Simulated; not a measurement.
## Quadrupolar parameters in RbMgH3

The cell is a computed structure from the Materials Project (it need not be an observed phase).

```
CELL_PARAMETERS angstrom
5.88670 0.00000 0.00000
-2.94335 5.09803 0.00000
0.00000 0.00000 14.28386
ATOMIC_POSITIONS crystal
Rb 0.00000 0.00000 0.25000
Rb 0.00000 0.00000 0.75000
Rb 0.66667 0.33333 0.90451
Rb 0.33333 0.66667 0.40451
Rb 0.33333 0.66667 0.09549
Rb 0.66667 0.33333 0.59549
Mg 0.66667 0.33333 0.34586
Mg 0.33333 0.66667 0.84586
Mg 0.33333 0.66667 0.65414
Mg 0.66667 0.33333 0.15414
Mg 0.00000 0.00000 0.00000
Mg 0.00000 0.00000 0.50000
H 0.95218 0.47609 0.25000
H 0.47609 0.95218 0.75000
H 0.47609 0.52391 0.75000
H 0.52391 0.47609 0.25000
H 0.52391 0.04782 0.25000
H 0.04782 0.52391 0.75000
H 0.83390 0.66779 0.42015
H 0.33221 0.16610 0.42015
H 0.83390 0.16610 0.42015
H 0.16610 0.83390 0.92015
H 0.66779 0.83390 0.57985
H 0.16610 0.33221 0.92015
H 0.33221 0.16610 0.07985
H 0.16610 0.33221 0.57985
H 0.16610 0.83390 0.57985
H 0.83390 0.16610 0.07985
H 0.83390 0.66779 0.07985
H 0.66779 0.83390 0.92015
```

Sites (sets of like atoms) are named by element and the number of their first atom in this list.

The numbers come from a DFT calculation (PBE, plane waves and PAW, scalar-relativistic, 420 eV cutoff, Γ-centred 6×6×2 k-points, Fermi–Dirac smearing 0.02 eV).

Conventions: |V_zz| ≥ |V_yy| ≥ |V_xx|, η = (V_xx − V_yy)/V_zz, C_Q = eQV_zz/h. ν_Q = 3|C_Q|/[2I(2I − 1)].

⁸⁵Rb: I = 5/2, Q = 276.0 mb; Mg-25: I = 5/2, Q = 199.4 mb; ²H: I = 1, Q = 2.858 mb. Nuclear quadrupole moments: year-2017 set (Pyykkö).

```
site    atoms (order as listed)                                                first shell  C_Q (MHz)     η  ν_Q (MHz)
 Rb1                       1, 2                                        12 H at 2.95–2.96 Å       4.84  0.00      0.725
 Rb3                 3, 4, 5, 6                                        12 H at 2.94–3.03 Å       2.43  0.00      0.365
 Mg7                7, 8, 9, 10                                         6 H at 2.00–2.01 Å      -1.40  0.00      0.210
Mg11                     11, 12                                              6 H at 2.04 Å      0.666  0.00      0.100
 H13     13, 14, 15, 16, 17, 18        2 Mg at 2.00 Å, angle 86°; also 4 Rb at 2.94–2.95 Å     -0.017  0.08      0.026
 H19  19, 20, 21, 22, 23, 24, …  2 Mg at 2.01–2.04 Å, angle 178°; also 4 Rb at 2.95–3.03 Å      0.033  0.02      0.050
```

An axis of threefold or higher order runs through Rb1, Rb3, Mg7 and Mg11, so V_zz lies along it and η is zero. At H13 V_zz stands upright on the plane of its two bonds (within 1°). At H19 V_zz points along the line of its two bonds (within 1°).

Without spin–orbit coupling (the program notes it for Rb) the gradients can shift by some per cent, and by up to a factor of two, as the program warns.

Cost: a run of the calculation behind this (30 atoms in its input) took 26 s (wall time) on one thread of Intel Xeon 6975P-C (Granite Rapids), with a peak memory of 0.91 GiB. Launch command: `dft run input.yaml --threads 1 --pin off --max-ram 2560MiB --backend cpu --events-out ev --progress --plain --runs-dir out`. The host was shared, and the program was a development build.
